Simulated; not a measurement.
RhTe$_{2}$: how the free axis answers a strain

RhTe$_{2}$, P-3m1, a = 3.913 Å, c = 5.292 Å. The structure is a COD entry; whether it is the stable form wasn't checked. The program: PBEsol, PAW, 420 eV, Γ-centred 12×12×8 mesh on 3 atoms, Gaussian smearing 0.10 eV; no spin polarisation. Series: biaxial strain in the a-b plane, c and atoms relaxed; x is the strain in per cent. y is the change of c in per cent of 5.292 Å.

| x (%) | y (%) |
| --- | --- |
| -6.0 | 8.72 |
| -4.0 | ? |
| -2.0 | 2.53 |
| 0.0 | 0.00 |
| 2.0 | -2.25 |
| 4.0 | -4.40 |
| 6.0 | -6.35 |

**Question.** Fit y = c1 x + c2 x² to the other rows, say what c1 measures, and predict the missing y.

**Answer.** Least squares on the rows shown. y = −1.247 x + 0.03328 x². With no stress along c, c1 = −2C13/C33 = -1.247. At x = -4.0 the fit asked for gives 5.52 %. The run gave 5.37 %, so the fit is 0.15 % too high, within twice the rms miss on the fitted rows (0.08 %).

Wall-clock times with 3 atoms in the input, where recorded: PBEsol single point, 14 s; PBEsol cell relaxation (6 runs), 1.7 to 2 min each. They ran on one thread (processor not recorded). This isn't a like-for-like benchmark. The program was a development build.
